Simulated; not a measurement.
# Ta2C — field gradients at the nuclei

The cell is a COD entry whose atoms were relaxed with PBE, the cell held.

```
CELL_PARAMETERS angstrom
3.10590 0.00000 0.00000
-1.55295 2.68979 0.00000
0.00000 0.00000 4.94640
ATOMIC_POSITIONS crystal
Ta 0.33333 0.66667 0.25352
Ta 0.66667 0.33333 0.74648
C 0.00000 0.00000 0.00000
```

Atoms are numbered from 1 in the order listed; like atoms form one site, named after its first atom.

All values are calculated (DFT, PBE, plane waves and PAW, scalar-relativistic, 420 eV cutoff, Γ-centred 17×17×10 k-points, Fermi–Dirac smearing 0.05 eV), not measured.

Conventions: |V_zz| ≥ |V_yy| ≥ |V_xx|, η = (V_xx − V_yy)/V_zz, C_Q = eQV_zz/h. ν_Q = 3|C_Q|/[2I(2I − 1)].

¹⁸¹Ta: I = 7/2, Q = 3170 mb. Q values from Pyykkö, Mol. Phys. 116, 1328 (2018).

**Question.** What field gradients does the calculation give at each kind of site?

**Answer.** 

| site | atoms (order as listed) | first shell | C_Q (MHz) | η | ν_Q (MHz) |
| --- | --- | --- | --- | --- | --- |
| Ta | 1, 2 | 3 C at 2.19 Å | -645 | 0.00 | 46.1 |

An axis of threefold or higher order runs through Ta, so V_zz lies along it and η is zero.

C has no stable isotope with a ground-state quadrupole moment in the table, so these sites are left out.

The run finds no gap above 0.1 eV (a metal, or nearly one), so the gradients can move by 10 % or more with the k-mesh. Without spin–orbit coupling the gradients at and beside Ta can be off by some per cent, at some sites by more. With these PAW files V_zz is typically within 2 to 3 % of all-electron values, but misses above 10 % occur on Ta.

The relaxation (3 steps) took 32 s of wall time (32 s of CPU time) and 0.62 GiB at its peak, on 1 thread of Intel Xeon Platinum 8259CL CPU @ 2.50GHz (Skylake/Cascade Lake) (x86_64; 16 cores open to the job, memory cap 3.0 GiB, no GPU), a shared host with a load of 0.7 a core.
